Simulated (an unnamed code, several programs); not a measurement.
A 7-atom cell of Ba₂ZrS₄ (I4/mmm) from a materials database, relaxed with r2SCAN in the unnamed code (plane waves, PAW): the symmetry is I4/mmm (No. 139, tetragonal); conventional cell a = 4.982 Å, c = 15.820 Å, 28.05 Å³ an atom. Ba has 9 S at 3.09–3.54 Å; Zr has 6 S at 2.49–2.58 Å; S has 2 Zr at 2.49 Å and 4 Ba at 3.35 Å; S has 1 Zr at 2.58 Å and 5 Ba at 3.09–3.54 Å. The cell was then scaled with its shape and fractional coordinates held, which makes it stiffer than a relaxed compression. Calculated for a static, non-magnetic cell.

```csv
V (Å³/atom),E (meV/atom)
26.369,22.74
28.052,0.00
28.894,4.84
29.735,18.43
```

Task: Pass a cubic E = c₀ + c₁u + c₂u² + c₃u³, with u = V − 28.262 Å³, through these points.

Result: c₀ = 0.30, c₁ = +2.928, c₂ = 6.998, c₃ = -0.4283 (meV and Å³).

Task: Where is the minimum, and what bulk modulus follows?

Result: dE/du = 0 at u = -0.205, so V₀ = 28.06 Å³. B = V₀ d²E/dV² = 28.06 × (2c₂ + 6c₃u) = 28.06 × 14.523 = 407 meV/Å³, and 1 meV/Å³ is 0.16022 GPa: 65 GPa. A third-order Birch-Murnaghan fit to all five points gives 28.05 Å³ and 65 GPa.

Task: Predict the energy and the pressure at the withheld volume, 27.211 Å³.

Result: With u = -1.051: E ≈ 5.45 meV and P = −dE/dV ≈ +2.11 GPa. The run gives 5.39 meV and, from its stress, +2.11 GPa.

Timing: 5 of the runs behind this (r2SCAN single point; inputs of 7 atoms) took 19 to 25 s of wall time each (median 22 s), on 2 threads of Intel Xeon Platinum 8259CL (Skylake/Cascade Lake). Launch command: `dft run input.yaml --threads 2 --pin off --max-ram 3686MiB --backend cpu --events-out ev --progress --plain --runs-dir out`. The hosts were shared, so the times are rough. The unnamed code was a development build.
